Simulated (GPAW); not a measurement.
Runs of GPAW 26.7.0 on MgSe. It takes space group Fm-3m (No. 225, cubic). The conventional cell has a = 5.451 Å, b = 5.451 Å, c = 5.451 Å, α = 90.00°, β = 90.00°, γ = 90.00°. Around Se (site symmetry m-3m) lie 6 Mg at 2.73 Å. Mg (site symmetry m-3m) has 6 Se at 2.73 Å as nearest neighbours. 

| task | level | potentials or basis | cell | band path | band points | optimizer | fmax | max steps | gap on the mesh (eV) | pressure (GPa) | relaxed volume (Å³/atom) |
| --- | --- | --- | --- | --- | --- | --- | --- | --- | --- | --- | --- |
| band structure | r2SCAN | GPAW PAW data sets (gpaw-data 1.2.1), pw | as given | GXWKGLUWLK,UX | 60 | - | - | - | 2.51 | 0.9 | - |
| relaxation of cell and atoms | PBEsol+D4 | PAW data sets generated in the run's folder for this functional, pw | relaxed | - | - | BFGS | 0.02 eV/Å | 60 | 1.81 | 0.0 | (b) |
| relaxation of cell and atoms | PBEsol | PAW data sets generated in the run's folder for this functional, pw | relaxed | - | - | BFGS | 0.02 eV/Å | 60 | 1.78 | 0.0 | - |
| relaxation of cell and atoms | PBEsol+D3(BJ) | PAW data sets generated in the run's folder for this functional, pw | relaxed | - | - | BFGS | 0.02 eV/Å | 60 | (a) | 0.1 | 19.41 |

Alike in all rows: no spin polarisation; k mesh 8 × 8 × 8; cutoff (eV) 800; smearing fermi-dirac 0.05 eV.

Task: Fill in the values left out.

Result: (a) 1.84; (b) 19.84.

Caveats: the real-space grid changes only in steps as the cell moves (some runs); the PAW data sets were made with another functional, which shifts forces and pressure a little (some runs); the relaxation stopped at its first step, so nothing moved (some runs).

A k mesh can miss the band edges, and the runs leave out spin-orbit coupling on Se.

Wall time of the runs with 2 atoms in the input: PBEsol cell relaxation, 19 s; PBEsol+D3(BJ) cell relaxation, 43 s; PBEsol+D4 cell relaxation, 78 s; r2SCAN band structure, 3.4 min. They ran on one thread of Arm Neoverse V1 or Arm Neoverse V2. The times give a sense of scale, and aren't a controlled comparison. The hosts were shared with other jobs, which can slow a run.
